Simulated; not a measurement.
As: the effect of functional

The system is As.

```
As
1.0
     1.86079   -5.60787    0.00000
     1.86079    5.60787    0.00000
     0.00000    0.00000    4.55767
As
4
Direct
  0.39000 0.61000 0.56000
  0.89000 0.11000 0.94000
  0.61000 0.39000 0.44000
  0.11000 0.89000 0.06000
```

This isn't the form of As at room conditions, which is rhombohedral.

The cell isn't the ideal one: volume scaled by 1.06.

Alike in all runs:

```yaml
Program: an electronic-structure code
Task: single point
Potentials_or_basis: all-electron LAPW, scalar-relativistic
Cutoff: 261 eV (chosen from the basis error)
Basis_error_allowed: 0.002 eV/atom
k_mesh: 8 × 8 × 6
Occupations: fermi-dirac, width 0.05 eV
Spin: no spin polarisation
```

Task: One run gave: gap on the mesh 0.12 eV; pressure -2.5 GPa; largest force 0.76 eV/Å. Which functional did it use?
A. r2SCAN
B. PBEsol
C. LDA

Result: A.

```tsv
functional	gap on the mesh (eV)	pressure (GPa)	largest force (eV/Å)
LDA	0.11	-5.3	0.57
PBEsol	0.11	-3.9	0.47
r2SCAN	0.12	-2.5	0.76
```

A k mesh can miss the band edges.

Runs at the PBE level aren't shown here.

Wall times with 4 atoms in the input: LDA single point, 50 s; r2SCAN single point, 59 s; PBEsol single point, 60 s. They ran on 2 threads of Arm Neoverse V1. Each time covers all that its run computed. The hosts were shared with other jobs. The program was a development build.
